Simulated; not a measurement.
**GaSe: reading a single point**

```yaml
crystal:
  lattice:
    - [3.73435, 0.00000, 0.00000]
    - [-1.86718, 3.23404, 0.00000]
    - [0.00000, 0.00000, 15.88223]
  atoms:
    - { symbol: Se, position: [0.66670, 0.33330, 0.15000] }
    - { symbol: Se, position: [0.66660, 0.33330, 0.85000] }
    - { symbol: Ga, position: [0.33330, 0.66670, 0.42500] }
    - { symbol: Ga, position: [0.33340, 0.66670, 0.57500] }
    - { symbol: Ga, position: [0.00000, 0.00000, 0.07500] }
    - { symbol: Ga, position: [0.00000, 0.00000, 0.92500] }
    - { symbol: Se, position: [0.00000, 0.00000, 0.35000] }
    - { symbol: Se, position: [0.00000, 0.00000, 0.65000] }
```

Single point with PBE, spin-orbit coupling. Cutoff 420 eV, PAW datasets, 8×8×2 Γ-centred k mesh, fermi-dirac filling (width 0.1 eV).

The state carries no moments; the state need not be the lowest.

Problem. Which orbitals make up the band edges?

Solution. Within 0.7 eV of the edges, the states project mainly on Se p (71 %) and Ga p (20 %) below the gap and on Ga p (37 %), Se p (30 %) and Ga s (19 %) above it.

Problem. Is the cell too large or too small?

Solution. The pressure is 3.5 GPa (compression positive), so with the atoms held at these fractions the cell would first expand.

Problem. Is it stable against the elements?

Solution. -0.56 eV an atom against the elements' usual phases (free molecules for gases, crystals otherwise, with no correction for O₂ or N₂), so it is bound against them; other compounds may still compete. Relaxing would lower it.

Problem. Give the Bader charges.

Solution. Bader charges in e: Ga +0.67, Se -0.67. In the mean Ga gives up most and Se takes most.

Problem. Is there a gap, and of what kind?

Solution. The gap is 1.07 eV, direct at the points sampled. A semilocal functional usually gives too small a gap.

Origin: a database entry at a rescaled volume.

The run behind this (8 atoms in its input) needed 89 s of wall time on 4 threads (processor not recorded). The program was a development build.
